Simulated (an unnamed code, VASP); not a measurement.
**One calculation of BaO2, two programs**

```
CELL_PARAMETERS angstrom
-1.91734 1.91734 3.46183
1.91734 -1.91734 3.46183
1.91734 1.91734 -3.46183
ATOMIC_POSITIONS crystal
Ba 0.00000 0.00000 0.00000
O 0.39228 0.39228 0.00000
O 0.60772 0.60772 0.00000
```

Alike in both runs: task single point; functional PBE; k mesh 10 × 10 × 10; occupations gaussian, width 0.05 eV; no spin polarisation.

|  | VASP | unnamed code |
| --- | --- | --- |
| version | VASP 6.6.1 | unnamed code |
| potentials or method | VASP PAW PBE potentials, release 64 (Ba_sv, O) | scalar-relativistic, plane waves, PAW |
| plane-wave cutoff (eV) | 520 | 420 |
| valence electrons in the cell | 22 | 22 |

|  | VASP | unnamed code | unnamed code less VASP |
| --- | --- | --- | --- |
| gap on the k mesh at the Fermi level (eV) | 2.21 | 2.31 | +0.099 |
| least direct gap on the mesh (eV) | 2.21 | 2.31 | +0.099 |
| pressure (GPa) | 1.9 | 0.0 | -1.91 |
| largest component of the traceless stress (GPa) | 0.37 | 0.02 | -0.350 |
| rms of the force components (eV/Å) | 0.102 | 0.000 | -0.1016 |

Atom by atom the forces differ by 0.102 eV/Å (rms over components).

Caveats: spin-orbit coupling is left out, which moves the levels of the heavy elements. A k mesh can miss the band edges.
